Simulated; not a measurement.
# W (bcc): from the first guess to the electronic structure

What volume does W (bcc) take, and is it a metal or an insulator at this level? The pressure is brought towards zero step by step, and the electronic structure follows. The run doesn't test whether this is the element's stable form.

Program: an electronic-structure code. Level of theory: DFT LDA, scalar-relativistic, plane waves, PAW. These are calculated values, not measurements.

## 1. The starting structure

It takes space group Im-3m (No. 229, cubic). Conventional cell: a = 3.160 Å, b = 3.160 Å, c = 3.160 Å, α = 90.00°, β = 90.00°, γ = 90.00°. W (site symmetry m-3m) is surrounded by 8 W at 2.74 Å.

As a file:

```cif
data_structure
_symmetry_space_group_name_H-M 'Im-3m'
_symmetry_Int_Tables_number 229
_cell_length_a 3.1600
_cell_length_b 3.1600
_cell_length_c 3.1600
_cell_angle_alpha 90.000
_cell_angle_beta 90.000
_cell_angle_gamma 90.000
_cell_volume 31.55
loop_
_atom_site_label
_atom_site_type_symbol
_atom_site_symmetry_multiplicity
_atom_site_Wyckoff_symbol
_atom_site_fract_x
_atom_site_fract_y
_atom_site_fract_z
_atom_site_occupancy
W1 W 2 a 0.00000 0.00000 0.00000 1
```

## 2. At the starting volume

Contents of input.yaml:

```yaml
crystal:
  lattice:
    - [-1.58, 1.58, 1.58]
    - [1.58, -1.58, 1.58]
    - [1.58, 1.58, -1.58]
  atoms:
    - { symbol: W, position: [0.0, 0.0, 0.0] }
basis:
  ecutwfc: 420
  ecutrho_ratio: 4
kpoints:
  mp_grid: { grid: [18, 18, 18] }
hamiltonian:
  xc: lda
scf:
  occupations: { method: gaussian, width: 0.05 }
output:
  forces: true
  stress: true
  eigenvalues: true
```

The runs that follow: Next volume: 15.001 Å³/atom; A step to a new volume; The electronic structure.

Before running it: what results should come out? Wanted: space group; conventional cell; volume; pressure; gap; states at the Fermi level.

**Answer**, as computed:

| quantity | value |
| --- | --- |
| space group | Im-3m (No. 229) |
| conventional cell | a = 3.136 Å, b = 3.136 Å, c = 3.136 Å, α = 90.00°, β = 90.00°, γ = 90.00° |
| volume | 15.416 Å³/atom |
| pressure | 0.10 GPa |
| gap | none (metal) |
| states at the Fermi level | 0.41 per eV per cell |

Over the 3 runs shown the cell moved from 15.78 to 15.42 Å³/atom, a change of -2.3 %, where the pressure is zero within 0.10 GPa. Bands cross the Fermi level, so it is a metal at this level; the largest share of the states at the Fermi level is W 5d (94 % of the projected weight). Against the measured lattice constant a of W, 3.16519 Å (297.95 K; powder; a printed reference work, monograph, original work of 1987), the calculated 3.136 Å is off by -0.9 %. The calculation is for 0 K without zero-point motion. Spin–orbit coupling is left out, though the cell holds W; in elements this heavy it can shift levels and gaps by tenths of an eV.

**Sources of the measured values.**

Α-Tungsten is a body-centred cubic metal (Im-3m) whose partly filled 5d band binds it strongly, making it stiff and slow to expand on heating.

Synchrotron diffraction with Rietveld refinement gives a = 3.16047 ± 0.00006 Å for as-printed pure tungsten and 3.16162 ± 0.00004 Å for the tungsten matrix of an as-printed alloy with 0.5 ZrC, which has the larger microstrain [1]. Both lie 0.1–0.2 % below the usual room-temperature constant, far outside the fit errors. Thermal and zero-point expansion together make the room-temperature constant roughly 0.005 Å larger than a static one, so this offset matters in a comparison.

In a 20 nm film between HfO₂ layers on sapphire, the (110) spacing was 0.2252 nm at 1520 °C and 0.2239 nm after cooling to room temperature, with almost all the stress released [6]. Before that relaxation, the same kind of film expanded by 4 × 10⁻⁶ K⁻¹ up to 200 °C, which the source finds in good agreement with bulk tungsten [6]. Substrate curvature gives a mean of 5.1 × 10⁻⁶ K⁻¹ for a nanocrystalline film on silicon, in a study that finds expansion to depend on nanostructure [7]. The two coefficients also differ in direction, out of plane for the first and in plane for the second, and in temperature range.

Surface Brillouin spectroscopy on bulk polycrystalline tungsten, analysed as isotropic, gives E = 387 ± 17 GPa, G = 152.5 ± 4.5 GPa, K = 307 ± 16 GPa and a Poisson ratio of 0.288 ± 0.001, with K bounded above by the literature value [3]. An earlier static compression to 200 GPa, quoted in [2], also gives 307 GPa, with a pressure derivative of 4.53. Because of the bound, the match in K is weak confirmation. A sputtered layer squeezed between diamond micro-anvils reached a = 2.6659 ± 0.0015 Å, from which two equations of state give 423–516 GPa [2]. That point therefore cannot test an equation of state independently.

Hard X-ray photoemission at 5.93 keV on an argon-sputtered polycrystalline foil places the core levels, each to ± 0.05 eV, at 31.3 and 33.5 eV (4f₇/₂, 4f₅/₂), 36.9 and 47.6 eV (5p₃/₂, 5p₁/₂), 75.2 eV (5s), 243.4 and 255.9 eV (4d₅/₂, 4d₃/₂), 1806.3 and 1868.4 eV (3d₅/₂, 3d₃/₂), 2277.5 and 2571.3 eV (3p₃/₂, 3p₁/₂) and 2817.3 eV (3s) [4]. Soft X-ray positions differ by up to 0.3 eV, and the 3p and 3s lines are more than 10 eV wide [4]. An earlier Au Mα measurement, quoted in [4], put 3d₅/₂ at 1807.6 eV. These energies include relaxation around the core hole; semi-local Kohn–Sham eigenvalues lie shallower.

With the metal's L₃ edge set at 10206 eV, the 2p₃/₂ → 5d resonance of a metal disc peaks at 10208 eV, and an emission feature near −35 eV relative to the Fermi energy is assigned to the 4f orbitals alongside a calculated density of states [5]. The photoemission 4f energies are the sharper reference.

Sources

[1] "Alloying Effects on the Microstructure and Properties of Laser Additively Manufactured Tungsten Materials" (2023, arXiv:2311.02034)
[2] "Rapid Growth of Nanocrystalline Diamond on Single Crystal Diamond for Studies on Materials under Extreme Conditions" (2018, doi:10.1038/s41598-018-19915-9)
[3] "Amorphous, ultra-nano- and nano-crystalline tungsten-based coatings grown by Pulsed Laser Deposition: mechanical characterization by Surface Brillouin Spectroscopy" (2017, arXiv:1710.07581)
[4] "Lifetime effects and satellites in the photoelectron spectrum of tungsten metal" (2021, arXiv:2109.04761)
[5] "Comparative study of the around-Fermi electronic structure of 5d metals and metal-oxides by means of high-resolution X-ray emission and absorption spectroscopies" (2020, doi:10.1107/S1600577520003690)
[6] "Structural degradation of tungsten sandwiched in hafnia layers determined by in-situ XRD up to 1520 °C" (2021, doi:10.1038/s41598-021-82821-0)
[7] "Coefficient of thermal expansion of nanostructured tungsten based coatings assessed by thermally induced substrate curvature method" (2017, arXiv:1710.08183)

From a printed reference work, monograph, original work of 1987, for a powder of W at 297.95 K: lattice constant a 3.16519 ± 0.000027 Å.

Timing: 4 timed runs behind this (LDA single point) took 0.4 to 3.2 s of wall time each, on 4 threads (processor not recorded). The program was a development build.
